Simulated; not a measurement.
CrN:

```xyz
2
Lattice="0.0000 2.1999 2.1999 2.1999 0.0000 2.1999 2.1999 2.1999 0.0000" Properties=species:S:1:pos:R:3 pbc="T T T"
Cr    3.2998    3.2998    3.2998
N     0.0000    0.0000    0.0000
```

The cell comes from a database or a generator and needn't be the stable form of this composition.

* Program: an electronic-structure code
* Task: relaxation of cell and atoms
* Functional: PBEsol
* Dispersion: D3(BJ)
* Potentials or basis: built-in PAW
* Cutoff: 420 eV (not typed: the program's choice for these potentials)
* k mesh: 10 × 10 × 10
* Occupations: fermi-dirac, width 0.05 eV
* Spin: collinear spin, ferromagnetic start
* Starting moments: [3.0, 0.0] μB

At the start: volume 10.65 Å³/atom.

Problem. How do energy, volume and symmetry change on relaxing?

Solution. It ends after 6 steps and the volume is 9.96 Å³/atom (-6.5 %); space group F-43m (No. 216, to 0.05 Å); moment 1.61 μB per cell.

The path:
```
step  energy change (eV)  largest force (eV/Å)  volume (Å³)
   1              0.0000                0.0000        21.29
   2             -0.0452                0.0000        20.59
   3             -0.0610                0.0000        19.94
   4             -0.0578                0.0000        19.94
   5             -0.0579                0.0000        19.91
   6             -0.0577                0.0000        19.91
```

Final structure:
```
CELL_PARAMETERS angstrom
0.00000 2.15121 2.15121
2.15121 0.00000 2.15121
2.15121 2.15121 0.00000
ATOMIC_POSITIONS crystal
Cr 0.75000 0.75000 0.75000
N 0.00000 0.00000 0.00000
```

Caveat: the plane-wave basis is chosen anew once the cell has moved, so the energies of steps on either side of that aren't comparable; the pressure holds a Pulay correction of +0.6 GPa for the finite cutoff; a cell with one magnetic atom can't hold antiferromagnetic order, which such compounds often take; pairwise dispersion overbinds metals, which lowers pressure and volume; the PAW data sets come from PBE, with cores solved anew for the run's functional, which leaves a small shift of forces and pressure.

Time and hardware: the PBEsol+D3(BJ) cell relaxation behind this (2 atoms in its input) took 32 s (wall time) on 2 threads of Intel Xeon at 2.5 GHz (Skylake/Cascade Lake), with a peak memory of 0.35 GiB. The command was `dft run input.yaml --threads 2 --pin off --max-ram 5632MiB --backend cpu --events-out ev --progress --plain --runs-dir out`. The host was shared, so the time is rough. The program was a development build.
